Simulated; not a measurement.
# BN: band edges up the ladder

Aim: the gap, band edges and levels at named points of BN.

The COD entry's cell or inner coordinates are ideal or old and differ from later refinements, so a difference from it is no clean test against experiment.

Program: an electronic-structure code. Level of theory: DFT PBE+D3(BJ), scalar-relativistic, plane waves, PAW. These are calculated values, not measurements.

That is the level of the relaxation; later steps name their own.

**Experimental background.**

Q: Is the gap direct or indirect, and at what energy does it appear?

A: In bulk crystals it is indirect. Photoluminescence at 8 K from crystals grown at high pressure and temperature shows phonon-assisted lines at 5.76, 5.79, 5.86 and 5.89 eV, which the authors take as proof of an indirect gap [3]. Reflectance of a bulk crystal at 10 K has a maximum at 6.1 eV, assigned to direct excitons [6]. A film laid down on sapphire by pulsed laser deposition absorbs most strongly near 214 nm at room temperature, and a Tauc plot was read as a direct gap of about 5.95 eV [8]. That reading is doubtful as a band gap, since the Tauc construction assumes band-to-band absorption without excitonic effects and the edge here is strongly excitonic. An exciton lies below the quasiparticle gap of its own kind, direct or indirect, by its binding energy, some tenths of an eV, and the phonon-assisted lines lie lower still by the energy of the emitted phonon.

Q: How wide are the valence bands?

A: Angle-resolved photoemission at 25 K, on a bulk-like flake exfoliated onto Nb-doped TiO₂, gives 6.8 eV for the π band and 19.4 eV for the π and σ bands together [5].

Q: What are the zone-centre phonon frequencies?

A: The high-frequency in-plane E₂g Raman mode lies at 1366.6 ± 0.2 cm⁻¹ as a mean over six bulk crystals [1], and at 1365.46 ± 0.04 cm⁻¹ in a floating-zone crystal of natural isotopic composition at 295 K [2]. The difference of 1.1 cm⁻¹ exceeds both stated errors and may come from spectrometer calibration. The interlayer shear mode of the same floating-zone crystal is at 51.78 ± 0.09 cm⁻¹ [2]. The infrared-active in-plane E₁u TO mode, fitted to room-temperature reflectance of three epitaxial films on sapphire between 8 and 60 nm thick, falls between 1367.15 and 1368.66 cm⁻¹ [7]; strain may contribute to this spread.

Q: How strongly do the layers bind?

A: Force microscopy on small mesas in ambient air at room temperature gives a cohesion energy of 0.326 ± 0.026 J/m² when the layers are pulled apart and 0.372 ± 0.015 J/m² when they are sheared [4]. The authors suggest that a little friction raises the shear result [4]. The first value is therefore the better one to set beside a calculated interlayer binding energy.

Q: What does pressure do?

A: Earlier work quoted in [3] found that the absorption edge moves down by 36 ± 1 meV/GPa up to 2.3 GPa. Other earlier measurements, also quoted there, show the high- and low-frequency E₂g modes rising by about 4 and 5 cm⁻¹/GPa between 0 and 11 GPa, and place the change to wurtzite BN near 13 GPa [3]. That pressure probably marks a kinetic onset on compression, so it is not a test of the enthalpy crossing between the two phases.

Sources

[1] "Raman Signature and Phonon Dispersion of Atomically Thin Boron Nitride" (2020, arXiv:2008.01656)
[2] "Growth of hexagonal BN crystals by traveling-solvent floating zone" (2024, arXiv:2412.17195)
[3] "Spontaneous emission of color centers at 4eV in hexagonal boron nitride under hydrostatic pressure" (2019, arXiv:1905.07985)
[4] "Direct measurements of interfacial adhesion in 2D materials and van der Waals heterostructures in ambient air" (2020, doi:10.1038/s41467-020-19411-7)
[5] "Electronic Structure of Exfoliated and Epitaxial Hexagonal Boron Nitride" (2018, arXiv:1807.11252)
[6] "Direct band-gap crossover in epitaxial monolayer boron nitride" (2019, doi:10.1038/s41467-019-10610-5)
[7] "Temperature induced giant shift of phonon energy in epitaxial boron nitride layers" (2022, arXiv:2204.12905)
[8] "Unidirectional domain growth of hexagonal boron nitride thin films" (2022, arXiv:2208.09469)

This is context; the session makes no direct comparison.

**1. The system as given**

The structure is hexagonal, space group P6_3/mmc (No. 194). The conventional cell has a = 2.506 Å, b = 2.506 Å, c = 6.614 Å, α = 90.00°, β = 90.00°, γ = 120.00°. Around B (site symmetry -6m2) lie 3 N at 1.45 Å. N (site symmetry -6m2) has 3 B at 1.45 Å as nearest neighbours.

Structure file:

```xyz
4
Lattice="2.5064 0.0000 0.0000 -1.2532 2.1706 0.0000 0.0000 0.0000 6.6141" Properties=species:S:1:pos:R:3 pbc="T T T"
B     0.0000    1.4471    1.6535
B     1.2532    0.7235    4.9606
N     0.0000    1.4471    4.9606
N     1.2532    0.7235    1.6535
```

It is the result of an earlier relaxation at this level (volume 9.00 Å³/atom; gap on the mesh: 4.27 eV).

**2. Levels with PBE+D3(BJ) on the hybrid's mesh**

Contents of input.yaml:

```yaml
crystal:
  lattice:
    - [2.5064254183, 0.0, 0.0]
    - [-1.2532127092, 2.170628085, 0.0]
    - [0.0, 0.0, 6.6141241205]
  atoms:
    - { symbol: B, position: [0.3333333333, 0.6666666667, 0.25] }
    - { symbol: B, position: [0.6666666667, 0.3333333333, 0.75] }
    - { symbol: "N", position: [0.3333333333, 0.6666666667, 0.75] }
    - { symbol: "N", position: [0.6666666667, 0.3333333333, 0.25] }
basis:
  ecutwfc: 420
kpoints:
  mp_grid: { grid: [9, 9, 4] }
  band_path:
    path:
      - [0.0, 0.0, 0.0]
      - [0.5, 0.0, 0.0]
      - [0.3333333333, 0.3333333333, 0.0]
      - [0.0, 0.0, 0.5]
      - [0.5, 0.0, 0.5]
      - [0.3333333333, 0.3333333333, 0.5]
      - [0.304688, 0.304687, -0.010417]
      - [0.0, 0.5, 0.0]
    npoints: 1
hamiltonian:
  xc: pbe
  dispersion: d3bj
scf:
  occupations: { method: gaussian, width: 0.02 }
  n_extra_bands: 5
output:
  forces: true
  stress: true
  eigenvalues: true
```

Command:

```console
> dft run input.yaml --threads 2 --pin off --max-ram 5120MiB --backend cpu --events-out ev --progress --plain --runs-dir out
```

Log, cut to the lines that bear on the results:

```text
Warning: RAYON_NUM_THREADS=2 ignored (pool sized by the plan → 2); use --threads N
scf.n_extra_bands = 5 over 8 filled bands (N_el = 16.0): the run solves 13 bands
[...]
Pseudopotentials: kind: paw
Pseudopotential: B, paw, valence charge 3, recommended cutoff 420 eV (normal), B.paw
Pseudopotential: N, paw, valence charge 5, recommended cutoff 420 eV (normal), N.paw
Functional definition: PBE
[...]
Crystal: 4 atoms, lattice volume = 35.984 Å³
Basis set: ecut = 420 eV, 713 PW (Γ), exchange–correlation on 36×36×90 points (8 copies of the dense FFT grid, shifted against one another)
Bands: 13, of which v1, the nominal top of the filled ones, is band 8 counted from 1 (7 counted from 0)
Symmetry: 24 space group operations
Space group: P63/mmc (ITA 194), of the structure as read, at distance tolerance 3.3e-5 Å
k-points: 36 of 324
[...]
SCF iter   1: F=—  HF=-1085.370918 eV  |F-HF|=—  |Δ(HF+E_count)|=         —  Δρ=1.48e-3  dr2=1.95e-4  ethr=1.77e-3  ⟨swp⟩=6.1  Hψ=2803  notcnv=0
[...]
SCF iter   6: F=-1085.372353 eV  HF=-1085.372353 eV  |F-HF|=1.28e-10  |Δ(HF+E_count)|=   1.30e-8  Δρ=4.97e-7  dr2=5.06e-11  ethr=1.71e-11  ⟨swp⟩=3.9  Hψ=1860  notcnv=0
[...]
NSCF: frozen V_eff on 8 k-points
SCF converged after 6 iterations
Free energy (F): -1085.372353 eV
[...]
E sigma→0 (E₀):  -1085.372353 eV
Fermi energy:    6.964462 eV
[...]
--- Forces (eV/Å), atoms counted from 1 ---
  atom   1  B      0.00000000    -0.00000000    -0.00000000
  atom   2  B     -0.00000000     0.00000000     0.00000000
  atom   3  N     -0.00000000    -0.00000000     0.00000000
  atom   4  N      0.00000000     0.00000000    -0.00000000
[...]
--- Stress (GPa, compression-positive) ---
        0.007914      -0.000000       0.000000
       -0.000000       0.007914       0.000000
        0.000000       0.000000      -0.002415
  P = ⅓ Tr σ = 0.0045 GPa (0.045 kbar)
--- Band table (eV; the first three rows and the last of 36) ---
  k-point 0: bands = ["-13.0132", "-12.7097", "-1.4465", "0.7208", "3.4368", "3.4368", "3.4745", "3.4745", "10.0570", "15.1212", "16.3187", "16.3187", "16.4461"]
[...]
```

Wall time 0.83 s (2 threads of Arm Neoverse V1, shared host); peak memory 0.27 GiB.

Levels at named points, in eV from the top of the last band filled by count:

| point | band 6 | band 7 | band 8 | band 9 | band 10 | band 11 |
| --- | --- | --- | --- | --- | --- | --- |
| Γ | -1.38 | -1.34 | -1.34 | 5.24 | 10.30 | 11.50 |
| M | -4.12 | -1.50 | -0.47 | 4.22 | 5.61 | 9.47 |
| K | -7.19 | -0.13 | -0.13 | 4.81 | 4.81 | 10.72 |
| A | -1.36 | -1.36 | -1.36 | 7.62 | 7.62 | 11.56 |
| L | -4.16 | -0.96 | -0.96 | 4.69 | 4.69 | 9.85 |
| H | -7.20 | -0.05 | -0.05 | 4.59 | 4.59 | 11.96 |
| top* | -6.91 | -0.51 | 0.00 | 4.75 | 5.07 | 10.94 |
| bottom* | -4.12 | -1.50 | -0.47 | 4.22 | 5.61 | 9.47 |

* Points where the relaxation's level has its edges, typed into the path; another level's edges can lie beside them.

**3. Levels with HSE06**

Edit input.yaml of step 2 so:

```diff
@@ -26,10 +26,7 @@
 hamiltonian:
-  xc: pbe
-  dispersion: d3bj
+  xc: hse06
 scf:
-  occupations: { method: gaussian, width: 0.02 }
+  occupations: { method: fixed }
   n_extra_bands: 5
 output:
-  forces: true
-  stress: true
   eigenvalues: true
```

Command:

```console
> dft run input.yaml --threads 2 --pin off --max-ram 5120MiB --backend cpu --events-out ev --progress --plain --runs-dir out
```

Log, cut to the lines that bear on the results:

```text
Warning: RAYON_NUM_THREADS=2 ignored (pool sized by the plan → 2); use --threads N
scf.n_extra_bands = 5 over 8 filled bands (N_el = 16.0): the run solves 13 bands
[...]
[... 3 set-up lines as earlier in the session ...]
Functional definition: HSE06
[...]
davidson cushion auto → on  (no smearing: the cushion is to keep the highest requested band from converging to the state above it; pin scf.eigensolver.cushion to override)
Crystal: 4 atoms, lattice volume = 35.984 Å³
Basis set: ecut = 420 eV, 713 PW (Γ)
Bands: 13, of which v1, the nominal top of the filled ones, is band 8 counted from 1 (7 counted from 0)
[... 2 set-up lines as earlier in the session ...]
k-points: 36 of 324
[...]
hybrid outer 2: dexx = +1.482e-7 eV, tail = 5.05e-8 eV, Δε = 1.94e-3 eV (about 1.36e-4 eV left of the loop's levels)
the search or the solves at the SCF's close seem to have found levels that the self-consistency loop had missed (the run counts 1). By its estimate they hold under 1e-12 electrons; where the run keeps them, the occupations were computed again with them
NSCF: frozen V_eff on 8 k-points
hybrid SCF converged: 2 outer / 8 inner (+2 warm-up), last move |dexx| = 1.48e-7 eV, tail = 5.05e-8 eV
Stability not checked: this state was not tested for a lower state beside it, because the functional holds exact exchange (a hybrid, or Hartree-Fock), whose exchange loop this test does not read (fock_operator; see scf.lower_state_search)
Free energy (F): -1085.034320 eV
Frozen-core exchange: fock
[...]
E sigma→0 (E₀):  -1085.034320 eV
Fermi energy:    3.954571 eV
[...]
--- Band table (eV; the first three rows and the last of 36) ---
  k-point 0: bands = ["-15.6219", "-15.3019", "-2.8273", "-0.4873", "2.3751", "2.3751", "2.4173", "2.4173", "10.4185", "16.0440", "17.2470", "17.2470", "17.3919"]
[...]
```

It took 61 s on 2 threads of Arm Neoverse V1, shared host; peak memory 1.3 GiB.

Levels at named points, in eV from the top of the last band filled by count:

| point | band 6 | band 7 | band 8 | band 9 | band 10 | band 11 |
| --- | --- | --- | --- | --- | --- | --- |
| Γ | -1.63 | -1.59 | -1.59 | 6.41 | 12.03 | 13.24 |
| M | -4.60 | -1.60 | -0.52 | 5.53 | 7.06 | 10.99 |
| K | -7.99 | -0.13 | -0.13 | 6.24 | 6.24 | 11.94 |
| A | -1.61 | -1.61 | -1.61 | 8.98 | 8.98 | 13.31 |
| L | -4.64 | -1.04 | -1.04 | 6.02 | 6.02 | 11.42 |
| H | -8.00 | -0.05 | -0.05 | 5.99 | 5.99 | 13.24 |
| top* | -7.67 | -0.53 | 0.00 | 6.18 | 6.50 | 12.18 |
| bottom* | -4.60 | -1.60 | -0.52 | 5.53 | 7.06 | 10.99 |

* Points where the relaxation's level has its edges, typed into the path; another level's edges can lie beside them.

**4. The ladder**

| level | k mesh | gap (eV) | least direct gap (eV) | top at | bottom at | CPU time (s) |
| --- | --- | --- | --- | --- | --- | --- |
| PBE+D3(BJ) on the hybrid's mesh | 9×9×4 | 4.22 | 4.64 | (0.30, 0.30, -0.01) | M | 1.5 |
| HSE06 | 9×9×4 | 5.53 | 6.05 | (0.30, 0.30, -0.01) | M | 120 |

Gaps are by band count over the mesh and the named points; a gap of 0 means that the bands overlap or touch.

**5. What came out**

```
  quantity              value
gap, HSE06  5.53 eV, indirect
```

In words: At HSE06 the gap is 5.53 eV, from (0.30, 0.30, -0.01) to M.
